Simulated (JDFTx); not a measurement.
**TlI under changes of volume**

One of the cells (36.991 Å³/atom); the others are scaled copies at fixed shape and fractional positions:

```
CELL_PARAMETERS angstrom
4.19800 0.00000 0.00000
0.00000 4.19800 0.00000
0.00000 0.00000 4.19800
ATOMIC_POSITIONS crystal
Tl 0.00000 0.00000 0.00000
I 0.50000 0.50000 0.50000
```

* Program: JDFTx 1.7.0 (patched build)
* Functional: PBEsol
* Potentials or basis: PseudoDojo-SR-PBEsol-0.4.1-standard with smoothed tails
* Cutoff: 952 eV
* Density cutoff: 7619 eV
* k mesh: 6 × 6 × 6
* Occupations: fermi-dirac, width 0.05 eV
* Spin: no spin polarisation

```tsv
volume (Å³/atom)	energy over the lowest point (meV/atom)	pressure (GPa)	gap on the mesh (eV)
34.772	0.84	0.4	1.29
35.511	0.00	-0.1	1.37
36.251	1.35	-0.5	1.45
36.991	4.60	-0.9	1.52
37.731	9.54	-1.2	1.59
38.471	15.95	-1.5	1.65
39.211	?	?	?
```

**Question.** What does the run at 39.211 Å³/atom give?

**Answer.** Energy over the lowest point 23.65 meV/atom; pressure -1.8 GPa; gap on the mesh 1.71 eV.

Worked out: A Birch-Murnaghan fit of order 3 (a polynomial in V^(-2/3)) to the other rows has its minimum at 35.41 Å³/atom with B0 = V·E''(V) = 23 GPa and B' = 5.2. It gives 23.65 meV/atom at 39.211 Å³/atom, against the run's 23.65, and -dE/dV = -1.8 GPa, against -1.8. A straight line through the other rows of the gap, of slope 3.58 eV per unit of ln V, extrapolates to 1.72 eV, against the run's 1.71.

Energies are extrapolated to zero smearing.

Caveats: spin-orbit coupling is left out, which as a rule narrows the gap of such compounds by several tenths of an eV.

A mesh can miss the band edges.

Cost: 7 timed runs behind this (PBEsol equation of state; inputs of 2 atoms) took 59 to 63 s of wall time each (median 61 s), on one thread of AMD EPYC 7R43 (Zen 3). Launch command: `jdftx -c 1 -i TlI.in -o TlI.out`. The hosts were shared with other jobs.
